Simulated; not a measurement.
**CaC2: the cell at several levels of theory**

One table from this session's results is given with a row withheld; the runs are named, their logs left out.

The runs shown are made with an electronic-structure code. PAW datasets, plane waves, zero pressure. Spin-unpolarised throughout; all numbers are computed.

## Starting point

The symmetry is C2/c (No. 15, monoclinic); conventional cell a = 6.596 Å, b = 4.163 Å, c = 7.384 Å, β = 107.3°, 16.13 Å³ an atom. Around Ca lie 8 C at 2.57–2.80 Å; around C lie 1 C at 1.25 Å.

As a file:

```cif
data_structure
_symmetry_space_group_name_H-M 'C2/c'
_symmetry_Int_Tables_number 15
_cell_length_a 6.5957
_cell_length_b 4.1626
_cell_length_c 7.3841
_cell_angle_alpha 90.000
_cell_angle_beta 107.317
_cell_angle_gamma 90.000
_cell_volume 193.54
loop_
_atom_site_label
_atom_site_type_symbol
_atom_site_symmetry_multiplicity
_atom_site_Wyckoff_symbol
_atom_site_fract_x
_atom_site_fract_y
_atom_site_fract_z
_atom_site_occupancy
Ca1 Ca 4 e 0.00000 0.82548 0.75000 1
C1 C 8 f 0.78019 0.35948 0.56012 1
```

The first run:

File input.yaml:

```yaml
crystal:
  lattice:
    - [3.2978277678, -2.0812861466, 0.0]
    - [3.2978277678, 2.0812861466, 0.0]
    - [-2.19799137, 0.0, 7.049379776]
  atoms:
    - { symbol: Ca, position: [0.17451595, 0.82548405, 0.75] }
    - { symbol: Ca, position: [0.82548405, 0.17451595, 0.25] }
    - { symbol: C, position: [0.4207051, 0.1396728, 0.56011691] }
    - { symbol: C, position: [0.8603272, 0.5792949, 0.93988309] }
    - { symbol: C, position: [0.1396728, 0.4207051, 0.06011691] }
    - { symbol: C, position: [0.5792949, 0.8603272, 0.43988309] }
kpoints:
  mp_grid: { grid: [6, 6, 4] }
hamiltonian:
  xc: pbe
scf:
  occupations: { method: fermi_dirac, width: 0.02 }
relax:
  f_tol: 0.005
  cell: {}
```

On the command line:

```
> dft run input.yaml --threads 4 --pin off --max-ram 5529MiB --backend cpu --events-out ev --progress --plain --runs-dir out
```

Steps of the session up to this table: PBE: cell and atoms; Relaxing with r2SCAN; Relaxing with PBEsol; Relaxation with LDA.

One of the session's tables, all rows but one given; the rest of the session is left out.

```
 level  a (Å)  b (Å)  c (Å)    β (°)  volume (Å³/atom)
   PBE  6.620  4.156  7.451  107.405            16.300
r2SCAN      ?      ?      ?        ?                 ?
PBEsol  6.519  4.087  7.290  106.149            15.547
   LDA  6.423  4.007  7.207  105.578            14.889
```

Q: Estimate the row for r2SCAN from the others.

As computed: a (Å): 6.593; b (Å): 4.168; c (Å): 7.330; β (°): 106.734; volume (Å³/atom): 16.075. In the column «a (Å)» it lies between PBEsol (6.519) and PBE (6.620).

What this shows: The first relaxation changed the volume by +1.1 % from the start. LDA gives the smallest cell and PBE the largest; they differ by 9.5 % in volume, a mean of 3.1 % in length.

Wall-clock times with 6 atoms in the input: PBE relaxation, 10 s; PBEsol relaxation, 14 s; LDA relaxation, 21 s; r2SCAN relaxation, 30 s. They ran on 4 threads of Arm Neoverse V1. The times give a sense of scale, and aren't a controlled comparison. The hosts were shared, and the program was a development build.
